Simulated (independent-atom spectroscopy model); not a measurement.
# Ba₂LaIrO₆: microprobe k-ratios

Material: Ba₂LaIrO₆, density 7.213 g/cm³ (from a DFT-relaxed cell). k-ratios are calculated against notional pure-element standards by Monte Carlo with 8000 tracks; absorption is included, secondary fluorescence is not, and H to Be give no line. Absorption of lines under 1 keV comes from tables that are poor there, so their k-ratios are uncertain by tens of per cent; lines near an edge of the matrix are ill-defined too.

Beam 20 keV at normal incidence, take-off angle 52.5°.

```
 line  mass share (%)  k-ratio  k / mass fraction  escaping fraction  mean depth (nm)
Ba Lα            39.1    0.357               0.91               0.88              350
La Lα            19.8    0.183               0.92               0.89              350
Ir Mα            27.4    0.202               0.74               0.57              400
 O Kα            13.7   0.0783               0.57               0.25              430
```

Run: 1.1 s of CPU time on 1 thread of Intel(R) Xeon(R) Processor @ 2.60GHz (shared host), peak memory 0.87 GiB. The time includes the standards where they had not yet been cached.
